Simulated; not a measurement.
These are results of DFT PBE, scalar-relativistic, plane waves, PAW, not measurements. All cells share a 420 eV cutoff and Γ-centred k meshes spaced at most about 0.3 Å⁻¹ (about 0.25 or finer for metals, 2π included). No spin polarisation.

All energies are static (0 K, no zero-point motion).

Question: Which of these relaxed structures of CsI3 is the lowest in energy?
A.

```
CELL_PARAMETERS angstrom
6.96642 0.00000 0.00000
0.00000 6.96642 0.00000
0.00000 0.00000 6.96642
ATOMIC_POSITIONS crystal
Cs 0.00000 0.00000 0.00000
Cs 0.50000 0.50000 0.50000
I 0.00000 0.50000 0.25000
I 0.00000 0.50000 0.75000
I 0.25000 0.00000 0.50000
I 0.75000 0.00000 0.50000
I 0.50000 0.75000 0.00000
I 0.50000 0.25000 0.00000
```

B.

```
CELL_PARAMETERS angstrom
-3.71572 3.71572 3.71572
3.71572 -3.71572 3.71572
3.71572 3.71572 -3.71572
ATOMIC_POSITIONS crystal
Cs 0.00000 0.00000 0.00000
I 0.00000 0.50000 0.50000
I 0.50000 0.00000 0.50000
I 0.50000 0.50000 0.00000
```

Answer: A. The other, B, lies 69 meV/atom higher. Forms: A Pm-3n; B Im-3m. Counting I atoms around Cs (those within 1.25 times the shortest such distance or 1.15 times the sum of covalent radii): A has Cs 12; B has Cs 6. Both come from invented guesses. The lowest form computed isn't among them: it has space group Pnma (No. 62), 53.5 Å³/atom, is reached from a cell as deposited in COD and lies 201 meV/atom below the best shown.

These runs have no spin–orbit coupling, which can matter for I. A magnetic state wasn't ruled out in cells without spin, among them Pm-3n, Im-3m. Cells relaxed within their symmetry can be saddle points. Some structure types and database cells were kept out of the candidates from the start, so a known form may be missing.
